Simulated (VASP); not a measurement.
Write the native input for VASP 6.6.1 that does the following.

| Quantity | Value |
| --- | --- |
| Task | single point |
| Functional | PBE |
| Dispersion | D3(BJ) |
| Potentials or basis | VASP PAW PBE potentials, release 64 (Ag, Au) |
| Cutoff | 520 eV |
| k mesh | 12 × 12 × 12 |
| Occupations | gaussian, width 0.1 eV |
| Spin | no spin polarisation |
| Dipole correction | no |
| Further INCAR settings | ALGO = Fast; EDIFF = 1e-06; NBANDS = 30 |

The structure of AgAu3 lies in POSCAR:

```
AgAu3
1.0
    4.0909791237      0.0000000000      0.0000000000
    0.0000000000      4.0909791237      0.0000000000
    0.0000000000      0.0000000000      4.0909791237
Ag Au
1 3
Direct
    0.5000000000      0.5000000000      0.5000000000
    0.5000000000      0.0000000000      0.0000000000
    0.0000000000      0.5000000000      0.0000000000
    0.0000000000      0.0000000000      0.5000000000
```

The cell comes from a database or a generator and needn't be the stable form of this composition.

These files were run (other wordings do the same):

INCAR

```
  PREC = Accurate
  ENCUT = 520
  EDIFF = 1E-6
  ISMEAR = 0
  SIGMA = 0.1
  LREAL = F
  LASPH = T
  NELM = 80
  ALGO = Fast
  ISIF = 2
  LWAVE = F
  LCHARG = T
  GGA = PE
  IVDW = 12
  LELF = T
  LVHAR = T
  NBANDS = 30
```

KPOINTS

```
Automatic mesh
0
Gamma
  12 12 12
```

Potentials or basis: VASP PAW PBE potentials, release 64 (Ag, Au).

The run is started by

```console
$ cat potpaw_PBE.64/Ag/POTCAR potpaw_PBE.64/Au/POTCAR > POTCAR
$ mpirun -np 1 vasp_std > vasp.out
```

Results of the run:

```
Pressure                   : -0.3 GPa
Band gap on the k mesh     : none (metal or under the smearing width)
Dispersion energy per atom : -0.643 eV
```

Caveat: pairwise dispersion overbinds metals, which lowers pressure and volume.

Run time: 84 s on 1 thread of Intel(R) Xeon(R) 6975P-C (Granite Rapids) (shared host), peak memory 0.27 GiB.
